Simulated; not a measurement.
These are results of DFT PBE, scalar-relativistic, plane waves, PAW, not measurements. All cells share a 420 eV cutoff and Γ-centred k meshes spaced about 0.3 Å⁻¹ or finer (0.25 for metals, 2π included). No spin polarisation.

A is a structure of Ta₃Sb on record, a cell as deposited in COD. B is the lowest cell that a search over 27 trial structures found without seeing A, relaxed at this level.

A.

```
Ta Sb
1.0
     5.26500    0.00000    0.00000
     0.00000    5.26500    0.00000
     0.00000    0.00000    5.26500
Ta Sb
6 2
Direct
  0.25000 0.00000 0.50000
  0.50000 0.75000 0.00000
  0.75000 0.00000 0.50000
  0.50000 0.25000 0.00000
  0.00000 0.50000 0.75000
  0.00000 0.50000 0.25000
  0.00000 0.00000 0.00000
  0.50000 0.50000 0.50000
```

B.

```
Ta Sb
1.0
     5.29717    0.00000    0.00000
     0.00000    5.29717    0.00000
     0.00000    0.00000    5.29717
Ta Sb
6 2
Direct
  0.25000 0.00000 0.50000
  0.50000 0.75000 0.00000
  0.75000 0.00000 0.50000
  0.50000 0.25000 0.00000
  0.00000 0.50000 0.75000
  0.00000 0.50000 0.25000
  0.00000 0.00000 0.00000
  0.50000 0.50000 0.50000
```

Question: Did the search find A's structure, and how do the energies compare once A is relaxed?

Answer: A relaxes into the same structure; its volume changes by 1.8 % to 18.58 Å³/atom. The two are level, and the search found it.

These runs have no spin–orbit coupling, which can matter for Sb and Ta. Some candidate types were left out of the draw beforehand, so a known form may be missing.

Cost: 3 of the runs behind this (PBE cell relaxation; inputs of 8 atoms) took 54 to 71 s of wall time each, on one thread of Arm Neoverse V2. Launch command: `dft run input.yaml --threads 1 --pin off --max-ram 2560MiB --backend cpu --events-out ev --progress --plain --runs-dir out`. The hosts were shared, and the program was a development build.
